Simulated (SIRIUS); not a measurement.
# CuI (Marshite) (F-43m) in SIRIUS: further runs, part 2 of 5

SIRIUS 7.12.0.

## 3. Equation of state, PBEsol, 26.75 Å³/atom (volume scaled by 0.96)

sirius.json reads:

```json
{
  "control": {
    "processing_unit": "cpu",
    "std_evp_solver_name": "lapack",
    "gen_evp_solver_name": "lapack",
    "verbosity": 2,
    "print_forces": false,
    "ortho_rf": true,
    "use_second_variation": true,
    "rmt_max": 3.0,
    "num_bands_to_print": 24,
    "save_wf": true
  },
  "parameters": {
    "electronic_structure_method": "full_potential_lapwlo",
    "xc_functionals": ["XC_GGA_X_PBE_SOL", "XC_GGA_C_PBE_SOL"],
    "core_relativity": "dirac",
    "valence_relativity": "none",
    "num_fv_states": 31,
    "smearing": "gaussian",
    "smearing_width": 0.0018374661,
    "pw_cutoff": 20,
    "gk_cutoff": 3.79,
    "lmax_apw": 12,
    "lmax_rho": 8,
    "lmax_pot": 8,
    "num_mag_dims": 0,
    "auto_rmt": 0,
    "ngridk": [8, 8, 8],
    "shiftk": [0, 0, 0],
    "num_dft_iter": 80,
    "energy_tol": 1e-07,
    "density_tol": 1e-05,
    "use_symmetry": true
  },
  "settings": {"tol_ne": 1e-10},
  "iterative_solver": {"type": "exact"},
  "mixer": {"type": "anderson", "beta": 0.5, "max_history": 8},
  "unit_cell": {
    "lattice_vectors": [[0.0, 5.6512803267, 5.6512803267], [5.6512803267, 0.0, 5.6512803267], [5.6512803267, 5.6512803267, 0.0]],
    "atom_types": ["Cu", "I"],
    "atom_files": {"Cu": "Cu.json", "I": "I.json"},
    "atoms": {"Cu": [[4.4857931419, 4.4857931419, 4.4857931419]], "I": [[0.0, 0.0, 0.0]]},
    "atom_coordinate_units": "A"
  }
}
```

Cu.json reads:

```json
{
  "name": "copper",
  "symbol": "Cu",
  "number": 29,
  "mass": 63.546,
  "rmin": 1e-06,
  "rmt": 2.32,
  "nrmt": 800,
  "rinf": 15.61,
  "core": "1s2s2p",
  "valence": [
    {"basis": [{"enu": -0.03, "dme": 0, "n": 0, "auto": 0}, {"enu": -0.03, "dme": 1, "n": 0, "auto": 0}]},
    {"l": 0, "n": 1, "basis": [{"enu": 0.07, "dme": 0, "n": 0, "auto": 0}]},
    {"l": 1, "n": 2, "basis": [{"enu": 0.07, "dme": 0, "n": 0, "auto": 0}]},
    {"l": 2, "n": 3, "basis": [{"enu": 0.07, "dme": 0, "n": 0, "auto": 0}]},
    {"l": 3, "n": 4, "basis": [{"enu": 0.07, "dme": 0, "n": 0, "auto": 0}]}
  ],
  "lo": [
    {"l": 0, "basis": [{"enu": 0.07, "dme": 0, "n": 0, "auto": 0}, {"enu": 0.07, "dme": 1, "n": 0, "auto": 0}]},
    {
      "l": 0,
      "basis": [{"enu": -3.9359, "dme": 0, "n": 3, "auto": 1}, {"enu": -3.9359, "dme": 1, "n": 3, "auto": 1}]
    },
    {
      "l": 0,
      "basis": [{"enu": -3.9359, "dme": 1, "n": 3, "auto": 1}, {"enu": 0.07, "dme": 0, "n": 0, "auto": 0}]
    },
    {"l": 0, "basis": [{"enu": 0.07, "dme": 0, "n": 0, "auto": 0}, {"enu": 3.0427, "dme": 0, "n": 0, "auto": 0}]},
    {"l": 1, "basis": [{"enu": 0.07, "dme": 0, "n": 0, "auto": 0}, {"enu": 0.07, "dme": 1, "n": 0, "auto": 0}]},
    {
      "l": 1,
      "basis": [{"enu": -2.3953, "dme": 0, "n": 3, "auto": 1}, {"enu": -2.3953, "dme": 1, "n": 3, "auto": 1}]
    },
    {
      "l": 1,
      "basis": [{"enu": -2.3953, "dme": 1, "n": 3, "auto": 1}, {"enu": 0.07, "dme": 0, "n": 0, "auto": 0}]
    },
    {"l": 1, "basis": [{"enu": 0.07, "dme": 0, "n": 0, "auto": 0}, {"enu": 3.4885, "dme": 0, "n": 0, "auto": 0}]},
    {"l": 2, "basis": [{"enu": 0.07, "dme": 0, "n": 0, "auto": 0}, {"enu": 0.07, "dme": 1, "n": 0, "auto": 0}]},
    {"l": 2, "basis": [{"enu": 0.07, "dme": 1, "n": 0, "auto": 0}, {"enu": 0.07, "dme": 2, "n": 0, "auto": 0}]},
    {"l": 2, "basis": [{"enu": 0.07, "dme": 0, "n": 0, "auto": 0}, {"enu": 2.9683, "dme": 0, "n": 0, "auto": 0}]},
    {"l": 3, "basis": [{"enu": 0.07, "dme": 0, "n": 0, "auto": 0}, {"enu": 0.07, "dme": 1, "n": 0, "auto": 0}]},
    {"l": 3, "basis": [{"enu": 0.07, "dme": 0, "n": 0, "auto": 0}, {"enu": 3.3028, "dme": 0, "n": 0, "auto": 0}]}
  ],
  "free_atom": [... radial grid and density of the free atom, the start of the SCF ...]
}
```

I.json reads:

```json
{
  "name": "iodine",
  "symbol": "I",
  "number": 53,
  "mass": 126.90447,
  "rmin": 1e-06,
  "rmt": 2.46,
  "nrmt": 800,
  "rinf": 13.27,
  "core": "1s2s2p3s3p3d",
  "valence": [
    {"basis": [{"enu": -0.03, "dme": 0, "n": 0, "auto": 0}, {"enu": -0.03, "dme": 1, "n": 0, "auto": 0}]},
    {"l": 0, "n": 1, "basis": [{"enu": -0.0704, "dme": 0, "n": 0, "auto": 0}]},
    {"l": 1, "n": 2, "basis": [{"enu": 0.07, "dme": 0, "n": 0, "auto": 0}]},
    {"l": 2, "n": 3, "basis": [{"enu": 0.07, "dme": 0, "n": 0, "auto": 0}]},
    {"l": 3, "n": 4, "basis": [{"enu": 0.07, "dme": 0, "n": 0, "auto": 0}]}
  ],
  "lo": [
    {
      "l": 0,
      "basis": [{"enu": -0.0704, "dme": 0, "n": 0, "auto": 0}, {"enu": -0.0704, "dme": 1, "n": 0, "auto": 0}]
    },
    {
      "l": 0,
      "basis": [{"enu": -0.0704, "dme": 1, "n": 0, "auto": 0}, {"enu": -0.0704, "dme": 2, "n": 0, "auto": 0}]
    },
    {
      "l": 0,
      "basis": [{"enu": -6.2648, "dme": 0, "n": 4, "auto": 1}, {"enu": -6.2648, "dme": 1, "n": 4, "auto": 1}]
    },
    {
      "l": 0,
      "basis": [{"enu": -0.0704, "dme": 0, "n": 0, "auto": 0}, {"enu": 1.9125, "dme": 0, "n": 0, "auto": 0}]
    },
    {"l": 1, "basis": [{"enu": 0.07, "dme": 0, "n": 0, "auto": 0}, {"enu": 0.07, "dme": 1, "n": 0, "auto": 0}]},
    {
      "l": 1,
      "basis": [{"enu": -4.3367, "dme": 0, "n": 4, "auto": 1}, {"enu": -4.3367, "dme": 1, "n": 4, "auto": 1}]
    },
    {
      "l": 1,
      "basis": [{"enu": -4.3367, "dme": 1, "n": 4, "auto": 1}, {"enu": 0.07, "dme": 0, "n": 0, "auto": 0}]
    },
    {"l": 1, "basis": [{"enu": 0.07, "dme": 0, "n": 0, "auto": 0}, {"enu": 3.1105, "dme": 0, "n": 0, "auto": 0}]},
    {"l": 2, "basis": [{"enu": 0.07, "dme": 0, "n": 0, "auto": 0}, {"enu": 0.07, "dme": 1, "n": 0, "auto": 0}]},
    {
      "l": 2,
      "basis": [{"enu": -1.5162, "dme": 0, "n": 4, "auto": 1}, {"enu": -1.5162, "dme": 1, "n": 4, "auto": 1}]
    },
    {
      "l": 2,
      "basis": [{"enu": -1.5162, "dme": 1, "n": 4, "auto": 1}, {"enu": 0.07, "dme": 0, "n": 0, "auto": 0}]
    },
    {"l": 2, "basis": [{"enu": 0.07, "dme": 0, "n": 0, "auto": 0}, {"enu": 3.5071, "dme": 0, "n": 0, "auto": 0}]},
    {"l": 3, "basis": [{"enu": 0.07, "dme": 0, "n": 0, "auto": 0}, {"enu": 0.07, "dme": 1, "n": 0, "auto": 0}]},
    {"l": 3, "basis": [{"enu": 0.07, "dme": 0, "n": 0, "auto": 0}, {"enu": 2.9453, "dme": 0, "n": 0, "auto": 0}]}
  ],
  "free_atom": [... radial grid and density of the free atom, the start of the SCF ...]
}
```

sirius_start.json reads:

```json
{
  "control": {
    "processing_unit": "cpu",
    "std_evp_solver_name": "lapack",
    "gen_evp_solver_name": "lapack",
    "verbosity": 1,
    "print_forces": false,
    "ortho_rf": true,
    "use_second_variation": true,
    "rmt_max": 3.0,
    "num_bands_to_print": 24,
    "save_wf": false
  },
  "parameters": {
    "electronic_structure_method": "full_potential_lapwlo",
    "xc_functionals": ["XC_LDA_X", "XC_LDA_C_PW"],
    "core_relativity": "dirac",
    "valence_relativity": "none",
    "num_fv_states": 31,
    "smearing": "fermi_dirac",
    "smearing_width": 0.0055123983,
    "pw_cutoff": 20,
    "gk_cutoff": 3.03,
    "lmax_apw": 12,
    "lmax_rho": 8,
    "lmax_pot": 8,
    "num_mag_dims": 0,
    "auto_rmt": 0,
    "ngridk": [3, 3, 3],
    "shiftk": [0, 0, 0],
    "num_dft_iter": 30,
    "energy_tol": 0.01,
    "density_tol": 0.05,
    "use_symmetry": true
  },
  "settings": {"tol_ne": 1e-10},
  "iterative_solver": {"type": "exact"},
  "mixer": {"type": "anderson", "beta": 0.5, "max_history": 8},
  "unit_cell": {
    "lattice_vectors": [[0.0, 5.6512803267, 5.6512803267], [5.6512803267, 0.0, 5.6512803267], [5.6512803267, 5.6512803267, 0.0]],
    "atom_types": ["Cu", "I"],
    "atom_files": {"Cu": "Cu.json", "I": "I.json"},
    "atoms": {"Cu": [[4.4857931419, 4.4857931419, 4.4857931419]], "I": [[0.0, 0.0, 0.0]]},
    "atom_coordinate_units": "A"
  }
}
```

Potentials or basis: all-electron FP-LAPW (no relativity for the valence), apw+lo standard.

The run is started by

```console
$ OMP_NUM_THREADS=1 sirius.scf --input=sirius_start.json --output=start.json
$ OMP_NUM_THREADS=1 sirius.scf --input=sirius.json --output=output.json --task=1
```

Wall time 97 s (1 thread of Arm Neoverse V1, shared host); peak memory 0.59 GiB.

It converged, with:

| Property | Result |
| --- | --- |
| Free energy | -238500.8675 eV |
| Band gap on the k mesh | 2.16 eV, direct |
| All electrons inside the program's atomic spheres | I 50.42; Cu 28.05 (radii Cu 2.32, I 2.46 bohr) |

Caveat: relativity is left out for the valence states, which matters for the heavier elements; spin-orbit coupling is left out, which moves the levels of the heavy elements.

## 4. Equation of state, PBEsol, 27.30 Å³/atom (volume scaled by 0.98)

sirius.json: that of step 3 with these lines changed.

```diff
@@ -39,6 +39,6 @@
   "unit_cell": {
-    "lattice_vectors": [[0.0, 5.6512803267, 5.6512803267], [5.6512803267, 0.0, 5.6512803267], [5.6512803267, 5.6512803267, 0.0]],
+    "lattice_vectors": [[0.0, 5.6902559055, 5.6902559055], [5.6902559055, 0.0, 5.6902559055], [5.6902559055, 5.6902559055, 0.0]],
     "atom_types": ["Cu", "I"],
     "atom_files": {"Cu": "Cu.json", "I": "I.json"},
-    "atoms": {"Cu": [[4.4857931419, 4.4857931419, 4.4857931419]], "I": [[0.0, 0.0, 0.0]]},
+    "atoms": {"Cu": [[4.5167306241, 4.5167306241, 4.5167306241]], "I": [[0.0, 0.0, 0.0]]},
     "atom_coordinate_units": "A"
```

Cu.json reads:

```json
{
  "name": "copper",
  "symbol": "Cu",
  "number": 29,
  "mass": 63.546,
  "rmin": 1e-06,
  "rmt": 2.32,
  "nrmt": 800,
  "rinf": 15.61,
  "core": "1s2s2p",
  "valence": [
    {"basis": [{"enu": -0.04, "dme": 0, "n": 0, "auto": 0}, {"enu": -0.04, "dme": 1, "n": 0, "auto": 0}]},
    {"l": 0, "n": 1, "basis": [{"enu": 0.06, "dme": 0, "n": 0, "auto": 0}]},
    {"l": 1, "n": 2, "basis": [{"enu": 0.06, "dme": 0, "n": 0, "auto": 0}]},
    {"l": 2, "n": 3, "basis": [{"enu": 0.06, "dme": 0, "n": 0, "auto": 0}]},
    {"l": 3, "n": 4, "basis": [{"enu": 0.06, "dme": 0, "n": 0, "auto": 0}]}
  ],
  "lo": [
    {"l": 0, "basis": [{"enu": 0.06, "dme": 0, "n": 0, "auto": 0}, {"enu": 0.06, "dme": 1, "n": 0, "auto": 0}]},
    {
      "l": 0,
      "basis": [{"enu": -3.9459, "dme": 0, "n": 3, "auto": 1}, {"enu": -3.9459, "dme": 1, "n": 3, "auto": 1}]
    },
    {
      "l": 0,
      "basis": [{"enu": -3.9459, "dme": 1, "n": 3, "auto": 1}, {"enu": 0.06, "dme": 0, "n": 0, "auto": 0}]
    },
    {"l": 0, "basis": [{"enu": 0.06, "dme": 0, "n": 0, "auto": 0}, {"enu": 3.0327, "dme": 0, "n": 0, "auto": 0}]},
    {"l": 1, "basis": [{"enu": 0.06, "dme": 0, "n": 0, "auto": 0}, {"enu": 0.06, "dme": 1, "n": 0, "auto": 0}]},
    {
      "l": 1,
      "basis": [{"enu": -2.4053, "dme": 0, "n": 3, "auto": 1}, {"enu": -2.4053, "dme": 1, "n": 3, "auto": 1}]
    },
    {
      "l": 1,
      "basis": [{"enu": -2.4053, "dme": 1, "n": 3, "auto": 1}, {"enu": 0.06, "dme": 0, "n": 0, "auto": 0}]
    },
    {"l": 1, "basis": [{"enu": 0.06, "dme": 0, "n": 0, "auto": 0}, {"enu": 3.4785, "dme": 0, "n": 0, "auto": 0}]},
    {"l": 2, "basis": [{"enu": 0.06, "dme": 0, "n": 0, "auto": 0}, {"enu": 0.06, "dme": 1, "n": 0, "auto": 0}]},
    {"l": 2, "basis": [{"enu": 0.06, "dme": 1, "n": 0, "auto": 0}, {"enu": 0.06, "dme": 2, "n": 0, "auto": 0}]},
    {"l": 2, "basis": [{"enu": 0.06, "dme": 0, "n": 0, "auto": 0}, {"enu": 2.9583, "dme": 0, "n": 0, "auto": 0}]},
    {"l": 3, "basis": [{"enu": 0.06, "dme": 0, "n": 0, "auto": 0}, {"enu": 0.06, "dme": 1, "n": 0, "auto": 0}]},
    {"l": 3, "basis": [{"enu": 0.06, "dme": 0, "n": 0, "auto": 0}, {"enu": 3.2928, "dme": 0, "n": 0, "auto": 0}]}
  ],
  "free_atom": [... radial grid and density of the free atom, the start of the SCF ...]
}
```

I.json reads:

```json
{
  "name": "iodine",
  "symbol": "I",
  "number": 53,
  "mass": 126.90447,
  "rmin": 1e-06,
  "rmt": 2.46,
  "nrmt": 800,
  "rinf": 13.27,
  "core": "1s2s2p3s3p3d",
  "valence": [
    {"basis": [{"enu": -0.04, "dme": 0, "n": 0, "auto": 0}, {"enu": -0.04, "dme": 1, "n": 0, "auto": 0}]},
    {"l": 0, "n": 1, "basis": [{"enu": -0.0805, "dme": 0, "n": 0, "auto": 0}]},
    {"l": 1, "n": 2, "basis": [{"enu": 0.06, "dme": 0, "n": 0, "auto": 0}]},
    {"l": 2, "n": 3, "basis": [{"enu": 0.06, "dme": 0, "n": 0, "auto": 0}]},
    {"l": 3, "n": 4, "basis": [{"enu": 0.06, "dme": 0, "n": 0, "auto": 0}]}
  ],
  "lo": [
    {
      "l": 0,
      "basis": [{"enu": -0.0805, "dme": 0, "n": 0, "auto": 0}, {"enu": -0.0805, "dme": 1, "n": 0, "auto": 0}]
    },
    {
      "l": 0,
      "basis": [{"enu": -0.0805, "dme": 1, "n": 0, "auto": 0}, {"enu": -0.0805, "dme": 2, "n": 0, "auto": 0}]
    },
    {
      "l": 0,
      "basis": [{"enu": -6.2748, "dme": 0, "n": 4, "auto": 1}, {"enu": -6.2748, "dme": 1, "n": 4, "auto": 1}]
    },
    {
      "l": 0,
      "basis": [{"enu": -0.0805, "dme": 0, "n": 0, "auto": 0}, {"enu": 1.9025, "dme": 0, "n": 0, "auto": 0}]
    },
    {"l": 1, "basis": [{"enu": 0.06, "dme": 0, "n": 0, "auto": 0}, {"enu": 0.06, "dme": 1, "n": 0, "auto": 0}]},
    {
      "l": 1,
      "basis": [{"enu": -4.3467, "dme": 0, "n": 4, "auto": 1}, {"enu": -4.3467, "dme": 1, "n": 4, "auto": 1}]
    },
    {
      "l": 1,
      "basis": [{"enu": -4.3467, "dme": 1, "n": 4, "auto": 1}, {"enu": 0.06, "dme": 0, "n": 0, "auto": 0}]
    },
    {"l": 1, "basis": [{"enu": 0.06, "dme": 0, "n": 0, "auto": 0}, {"enu": 3.1005, "dme": 0, "n": 0, "auto": 0}]},
    {"l": 2, "basis": [{"enu": 0.06, "dme": 0, "n": 0, "auto": 0}, {"enu": 0.06, "dme": 1, "n": 0, "auto": 0}]},
    {
      "l": 2,
      "basis": [{"enu": -1.5262, "dme": 0, "n": 4, "auto": 1}, {"enu": -1.5262, "dme": 1, "n": 4, "auto": 1}]
    },
    {
      "l": 2,
      "basis": [{"enu": -1.5262, "dme": 1, "n": 4, "auto": 1}, {"enu": 0.06, "dme": 0, "n": 0, "auto": 0}]
    },
    {"l": 2, "basis": [{"enu": 0.06, "dme": 0, "n": 0, "auto": 0}, {"enu": 3.4971, "dme": 0, "n": 0, "auto": 0}]},
    {"l": 3, "basis": [{"enu": 0.06, "dme": 0, "n": 0, "auto": 0}, {"enu": 0.06, "dme": 1, "n": 0, "auto": 0}]},
    {"l": 3, "basis": [{"enu": 0.06, "dme": 0, "n": 0, "auto": 0}, {"enu": 2.9353, "dme": 0, "n": 0, "auto": 0}]}
  ],
  "free_atom": [... radial grid and density of the free atom, the start of the SCF ...]
}
```

sirius_start.json: that of step 3 with these lines changed.

```diff
@@ -39,6 +39,6 @@
   "unit_cell": {
-    "lattice_vectors": [[0.0, 5.6512803267, 5.6512803267], [5.6512803267, 0.0, 5.6512803267], [5.6512803267, 5.6512803267, 0.0]],
+    "lattice_vectors": [[0.0, 5.6902559055, 5.6902559055], [5.6902559055, 0.0, 5.6902559055], [5.6902559055, 5.6902559055, 0.0]],
     "atom_types": ["Cu", "I"],
     "atom_files": {"Cu": "Cu.json", "I": "I.json"},
-    "atoms": {"Cu": [[4.4857931419, 4.4857931419, 4.4857931419]], "I": [[0.0, 0.0, 0.0]]},
+    "atoms": {"Cu": [[4.5167306241, 4.5167306241, 4.5167306241]], "I": [[0.0, 0.0, 0.0]]},
     "atom_coordinate_units": "A"
```

The run is started by

```console
$ OMP_NUM_THREADS=1 sirius.scf --input=sirius_start.json --output=start.json
$ OMP_NUM_THREADS=1 sirius.scf --input=sirius.json --output=output.json --task=1
```

Wall time 99 s (1 thread of Arm Neoverse V1, shared host); peak memory 0.59 GiB.

It converged, with:

```yaml
Free_energy: -238500.8655 eV
Band_gap_on_the_k_mesh: 2.08 eV, direct
All_electrons_inside_the_program's_atomic_spheres: I 50.41; Cu 28.03 (radii Cu 2.32, I 2.46 bohr)
```

Caveat: relativity is left out for the valence states, which matters for the heavier elements; spin-orbit coupling is left out, which moves the levels of the heavy elements.

[end of part 2 of 5]
